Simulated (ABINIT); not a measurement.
GaAs:

```
As Ga
1.0
     2.67506    0.00000    0.00000
     0.00000    5.26948    0.00000
     0.00000    0.00000    2.82210
As Ga
1 1
Cartesian
  0.0000 0.0000 0.0017
  0.0000 2.6347 1.8326
```

Measurements of this composition are mostly on another form, of space group No. 216.

- Program: ABINIT 10.8.3 (patched build)
- Task: single point
- Functional: PBE
- Potentials or basis: JTH PAW PBE v2.0
- Cutoff: 463 eV
- k mesh: 10 × 5 × 9
- Occupations: fermi-dirac, width 0.05 eV
- Spin: no spin polarisation

On this cell: pressure -0.1 GPa; largest force 0.061 eV/Å; band gap on the k mesh none (metal or under the smearing width).

The same run follows on a disturbed copy (atoms moved at random, drawn with an rms of 0.05 Å):

```
CELL_PARAMETERS angstrom
2.67506 0.00000 0.00000
0.00000 5.26948 0.00000
0.00000 0.00000 2.82210
ATOMIC_POSITIONS crystal
As 0.99982 0.00638 0.99625
Ga 0.97303 0.50169 0.64582
```

Problem. What does the disturbed cell give?

Solution. The energy (extrapolated to zero smearing) moves by +0.7 meV/atom; pressure -0.1 GPa; largest force 0.084 eV/Å; band gap on the k mesh none (metal or under the smearing width).

Forces on the atoms (eV/Å):
```
As  -0.025 -0.053 -0.061
Ga   0.025  0.053  0.061
```

Stress tensor (GPa, compression positive):
```
-1.54  0.00  0.00
 0.00  0.63 -0.08
 0.00 -0.08  0.53
```

Time and hardware: of two timed runs behind this (PBE single point; inputs of 2 atoms), the shorter needed 44 s of wall time and the longer 98 s, on one thread of AMD EPYC 7R43 (Zen 3). Launch command: `abinit run.abi > log 2>&1`. The hosts were shared with other jobs, which can slow a run.
